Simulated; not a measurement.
## Random displacements in ZrPbO3

These are results of DFT PBEsol, scalar-relativistic, plane waves, PAW, not measurements. Cutoff 420 eV, Γ-centred 6×6×6 k-points, Gaussian smearing of 0.05 eV. Spin–orbit coupling is left out, which matters for the heavy elements here. No spin polarisation. Energies are free energies at this smearing, counted from the undisturbed cell; pressure is positive in compression.

The starting cell (relaxed at this level; it needn't be the usual structure):

```yaml
crystal:
  lattice:
    - [4.11598, 0.00000, 0.00000]
    - [0.00000, 2.93047, 2.99744]
    - [0.00000, -2.93047, 2.99744]
  atoms:
    - { symbol: Zr, position: [0.50000, 0.49226, 0.49226] }
    - { symbol: Pb, position: [0.00000, 0.04978, 0.04978] }
    - { symbol: O, position: [0.50000, 0.43817, 0.97068] }
    - { symbol: O, position: [0.50000, 0.97068, 0.43817] }
    - { symbol: O, position: [0.00000, 0.44211, 0.44211] }
```

The atoms are displaced (Å, in the unstrained cell):

```csv
atom,ux,uy,uz
Zr1,-0.027,0.018,0.020
Pb2,-0.014,-0.038,-0.010
O3,0.032,0.030,0.014
O4,-0.007,-0.003,-0.002
O5,0.017,-0.007,-0.023
```

Strain (Voigt, engineering shear): (0.0403, -0.0162, -0.0051, 0.0806, -0.0158, -0.0996).

(1) What are the energy change, the stress and the forces?

## Answers

(1) ΔE = 79.1 meV/atom; stress (xx, yy, zz, yz, xz, xy; compression positive) (-7.48, 4.36, 2.06, -7.85, 1.34, 6.25) GPa; gap on the mesh 2.19 eV.
| atom | Fx (eV/Å) | Fy | Fz |
| --- | --- | --- | --- |
| Zr1 | 0.04 | 1.07 | -0.83 |
| Pb2 | -0.07 | 0.07 | 0.21 |
| O3 | 0.19 | -0.91 | 0.41 |
| O4 | 0.01 | -0.17 | -0.03 |
| O5 | -0.16 | -0.07 | 0.24 |

Cost: 1 run of about 0.27 core-minutes, on Arm Neoverse V2 (shared hosts).